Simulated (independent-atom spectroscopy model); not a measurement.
# X-ray fluorescence of SrN₂

Material: SrN₂, density 4.207 g/cm³ (from a cell in the Crystallography Open Database). Calculated with the Sherman equation for a thick sample under monochromatic light: primary fluorescence only, ideal detector. Only a fixed set of main lines is modelled (Kα, Kβ; from Sc Lℓ, Lη, Lα, Lβ1-4,6,15, Lγ1-3; from Gd Mα and Mβ, which are rough), and Siegbahn partners within 80 eV are merged at their weighted mean. Lines under 1 keV or 0.3 % are left out.

Input settings:

```yaml
task: "xrf"
elements: ["Sr", "N"]
counts: [1, 2]
density: 4.207   # g/cm^3
photon_energy: 20.216   # keV
incidence_angle: 45   # deg
take_off_angle: 45   # deg
```

Conditions: 20.216 keV photons, incidence 45°, take-off 45° from the surface.

```csv
energy (keV),assignment,relative intensity,depth (μm)
14.142,"Sr Kα1,2",100.0,25
15.832,"Sr Kβ1,3",17.1,28
16.085,Sr Kβ2,2.2,28
```

The depth is the 1/e sampling depth of each line in this geometry.

No peak is listed for N: its lines are not excited, lie outside the range or fall under the cut.
